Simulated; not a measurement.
**Cs3Bi: how the settings move a single-point run**

Question: which choices in the input matter for Cs3Bi?

Computed with an electronic-structure code (reference: DFT, r2SCAN, all-electron PAW with datasets made for the crystal, scalar-relativistic, unless a step's input says otherwise).

1 further run of the same task is left out (it didn't finish).

## (1) The system as given

Symmetry: Fm-3m, No. 225, cubic system. The conventional cell has a = 9.393 Å, b = 9.393 Å, c = 9.393 Å, α = 90.00°, β = 90.00°, γ = 90.00°. Cs (site symmetry -43m) has 4 Cs at 4.07 Å and 4 Bi at 4.07 Å as nearest neighbours. Cs (site symmetry m-3m) is surrounded by 8 Cs at 4.07 Å. Around Bi (site symmetry m-3m) lie 8 Cs at 4.07 Å.

Coordinates:

```
Cs Bi
1.0
     0.00000    4.69659    4.69659
     4.69659    0.00000    4.69659
     4.69659    4.69659    0.00000
Cs Bi
3 1
Direct
  0.25000 0.25000 0.25000
  0.75000 0.75000 0.75000
  0.50000 0.50000 0.50000
  0.00000 0.00000 0.00000
```

## (2) Baseline

Contents of input.yaml:

```yaml
crystal:
  lattice:
    - [0.0, 4.696593825, 4.696593825]
    - [4.696593825, 0.0, 4.696593825]
    - [4.696593825, 4.696593825, 0.0]
  atoms:
    - { symbol: Cs, position: [0.25, 0.25, 0.25] }
    - { symbol: Cs, position: [0.75, 0.75, 0.75] }
    - { symbol: Cs, position: [0.5, 0.5, 0.5] }
    - { symbol: Bi, position: [0.0, 0.0, 0.0] }
kpoints:
  mp_grid: { grid: [8, 8, 8] }
  band_path:
    path:
      - [0.0, 0.0, 0.0]
      - [0.5, 0.0, 0.5]
      - [0.625, 0.25, 0.625]
      - [0.375, 0.375, 0.75]
      - [0.0, 0.0, 0.0]
      - [0.5, 0.5, 0.5]
      - [0.5, 0.25, 0.75]
      - [0.5, 0.0, 0.5]
    npoints: 8
scf:
  occupations: { method: fermi_dirac, width: 0.03 }
hamiltonian:
  xc: r2scan
  pseudopotentials: { kind: all_electron, datasets: crystal }
output:
  forces: true
  stress: true
  eigenvalues: true
  efg: { contact_densities: true }
```

On the command line:

```bash
dft run input.yaml --threads 1 --pin off --max-ram 4096MiB --backend cpu --events-out ev --progress --plain --runs-dir out
```

Excerpt of the output:

```text
[...]
Basis set: ecut = 300 eV, 2421 PW (Γ), exchange–correlation on 150×150×150 points (27 copies of the dense FFT grid, shifted against one another)
[...]
k-points: 29 of 512
[...]
SCF iter   1: F=—  HF=-1221519.622740 eV  |F-HF|=—  |Δ(HF+E_count)|=         —  Δρ=2.52e-2  dr2=5.58e0  dr2_τ=1.74e-2  ethr=8.08e-3  ⟨swp⟩=5.9  Hψ=7000  notcnv=0
preconditioner: auto → Resta (q_TF=auto, 2.288 Å⁻¹)  ε∞=2.5  [insulator: Δε(μ)=1.974 eV  Ē_g=10.855 eV  σ=0.030 eV  W_gap=1.00  n_scr=50 (ndim 8)  ℏωp=13.2 eV  f_vac=0.000  D(μ)=0.00/eV (n_scr^D=0)  ε∞_Penn≈2.5]
SCF iter   2: F=—  HF=-1221518.000486 eV  |F-HF|=—  |Δ(HF+E_count)|=    1.62e0  Δρ=1.14e-2  dr2=8.91e-1  dr2_τ=7.98e-3  ethr=7.75e-3  ⟨swp⟩=4.8  Hψ=3018  notcnv=0  defer=11
[...]
SCF iter  12: F=—  HF=-1221517.939094 eV  |F-HF|=—  |Δ(HF+E_count)|=   1.61e-8  Δρ=1.08e-6  dr2=3.21e-9  dr2_τ=1.90e-10  ethr=2.69e-12  ⟨swp⟩=4.9  Hψ=3252  notcnv=0  defer=1
SCF iter  13: F=-1221517.939094 eV  HF=-1221517.939094 eV  |F-HF|=2.33e-10  |Δ(HF+E_count)|=   3.96e-9  Δρ=2.91e-7  dr2=2.36e-10  dr2_τ=1.28e-11  ethr=2.69e-12  ⟨swp⟩=4.9  Hψ=3147  notcnv=0  defer=1
[...]
SCF converged after 13 iterations
Free energy (F): -1221517.939094 eV
[...]
E sigma→0 (E₀):  -1221517.939094 eV
[...]
Fermi energy:    8.776359 eV
[...]
  P = ⅓ Tr σ = -0.0779 GPa (-0.779 kbar)
[...]
```

It took 2.3 min on 1 thread of Intel Xeon 6975P-C (Granite Rapids), shared host; peak memory 1.6 GiB.

## (3) Variant: xc lda

input.yaml, as its differences from that of step 2:

```diff
@@ -26,3 +26,3 @@
 hamiltonian:
-  xc: r2scan
+  xc: lda
   pseudopotentials: { kind: all_electron, datasets: crystal }
```

On the command line:

```bash
dft run input.yaml --threads 1 --pin off --max-ram 4096MiB --backend cpu --events-out ev --progress --plain --runs-dir out
```

Standard output (excerpt; [...] marks lines left out):

```text
[...]
Cs, Bi: output.efg is read without spin–orbit coupling, which moves field gradients at and beside such atoms by some per cent and up to a factor of two; PAW files take it under magnetization.noncollinear and magnetization.spin_orbit
[...]
Pseudopotentials: kind: all_electron
Pseudopotential: Cs, paw, valence charge 9, recommended cutoff 240 eV (normal), Koelling and Harmon's equation, gaussian nucleus
Pseudopotential: Bi, paw, valence charge 15, recommended cutoff 240 eV (normal), Koelling and Harmon's equation, gaussian nucleus
Functional definition: SPW92
[...]
Crystal: 4 atoms, lattice volume = 207.195 Å³
Basis set: ecut = 240 eV, 1807 PW (Γ)
Bands: 26, of which v1, the nominal top of the filled ones, is band 21 counted from 1 (20 counted from 0)
Symmetry: 48 space group operations
Space group: Fm-3m (ITA 225), of the structure as read, at distance tolerance 5.9e-5 Å
k-points: 29 of 512
[...]
SCF iter   1: F=—  HF=-1220558.168963 eV  |F-HF|=—  |Δ(HF+E_count)|=         —  Δρ=2.21e-2  dr2=4.44e0  ethr=1.03e-2  ⟨swp⟩=6.5  Hψ=4085  notcnv=0
[...]
SCF iter   8: F=-1220556.702957 eV  HF=-1220556.702957 eV  |F-HF|=7.22e-9  |Δ(HF+E_count)|=   6.43e-8  Δρ=2.80e-6  dr2=2.34e-8  ethr=1.23e-9  ⟨swp⟩=4.3  Hψ=1987  notcnv=0  defer=3
[...]
NSCF: frozen V_eff on 57 k-points
SCF converged after 8 iterations
Free energy (F): -1220556.702958 eV
[...]
E sigma→0 (E₀):  -1220556.702784 eV
[...]
Past the cutoffs: a stress includes 0.0007 GPa for waves and charges beyond them, in addition to the slope of what the spheres take
In the spheres:  the bands' charges fall short by 1.6e-6 e at most (sound up to 1e-3)
Fermi energy:    8.214353 eV
[...]
  The terms above E_closure are by the made datasets' own strengths, without shells solved beside the bands.
--- Forces (eV/Å), atoms counted from 1 ---
  atom   1  Cs     0.00000000    -0.00000000    -0.00000000
  atom   2  Cs     0.00000000     0.00000000     0.00000000
  atom   3  Cs     0.00000000    -0.00000000    -0.00000000
  atom   4  Bi    -0.00000000     0.00000000    -0.00000000
[...]
--- Stress (GPa, compression-positive) ---
       -1.355774      -0.000000       0.000000
        0.000000      -1.355774       0.000000
        0.000000       0.000000      -1.355774
  P = ⅓ Tr σ = -1.3558 GPa (-13.558 kbar)
--- PAW observables at the nuclei: V_zz in 10²¹ V/m², potentials from the cell's mean, atoms counted from 1 ---
  atom   1  Cs V_zz =    +0.000000   η = 0.0000   by run symmetry: forbidden
            electrostatic potential = -9369.037547 V   contact ρ = 1892917.989168 e/Å³
  atom   2  Cs V_zz =    +0.000000   η = 0.0000   by run symmetry: forbidden
            electrostatic potential = -9369.037547 V   contact ρ = 1892917.989168 e/Å³
  atom   3  Cs V_zz =    +0.000000   η = 0.0000   by run symmetry: forbidden
            electrostatic potential = -9368.150212 V   contact ρ = 1892907.100105 e/Å³
  atom   4  Bi V_zz =    -0.000000   η = 0.0000   by run symmetry: forbidden
            electrostatic potential = -17820.353050 V   contact ρ = 17824066.843369 e/Å³
--- Band table (eV; the first three rows and the last of 29) ---
[... band rows left out ...]
[...]
```

Wall time 25 s (1 thread of Intel Xeon 6975P-C (Granite Rapids), shared host); peak memory 0.78 GiB.

After a change of functional the difference of the totals has no physical meaning; the pressure goes from -0.1 to -1.4 GPa and the gap on the mesh goes from 0.78 to 0.11 eV. At this fixed cell a lower pressure means that this functional prefers a smaller volume than the reference. Cost: 8 SCF cycles against 13, 25 s against 2.3 min.

## (4) Comparison

| run | ending | energy change | pressure (GPa) | gap (eV) | force (eV/Å) | cycles | time |
| --- | --- | --- | --- | --- | --- | --- | --- |
| reference | converged | - | -0.1 | 0.78 | 0.00 | 13 | 2.3 min |
| 1: xc lda | converged | not comparable | -1.4 | 0.11 | 0.00 | 8 | 25 s |

Residual by cycle in the longest SCF loop of each run; runs are numbered as in the table. The quantity is the density residual dr2, in eV.

| cycle | reference | run 1 |
| --- | --- | --- |
| 1 | 5.58 | 4.44 |
| 2 | 0.891 | 0.551 |
| 3 | 0.0291 | 0.0488 |
| 4 | 0.00705 | 0.0038 |
| 5 | 6.3e-4 | 1.3e-4 |
| 6 | 9.9e-5 | 1.6e-5 |
| 8 | 4.7e-7 | 2.3e-8 |
| 9 | 2.7e-8 | - |
| 10 | 1.9e-9 | - |
| 11 | 2.1e-8 | - |
| 12 | 3.2e-9 | - |
| 13 | 2.4e-10 | - |

**Reading.** A change of functional puts the total energy on another scale; the pressure goes from -0.1 to -1.4 GPa and the gap on the mesh goes from 0.78 to 0.11 eV. At this fixed cell a lower pressure means that this functional prefers a smaller volume than the reference. Cost: 8 SCF cycles against 13, 25 s against 2.3 min. The gap of the reference lacks spin-orbit coupling, though the cell holds Cs and Bi.

The datasets were made anew for the changed input, so energy differences between these runs can be off by several times the datasets' stated error.
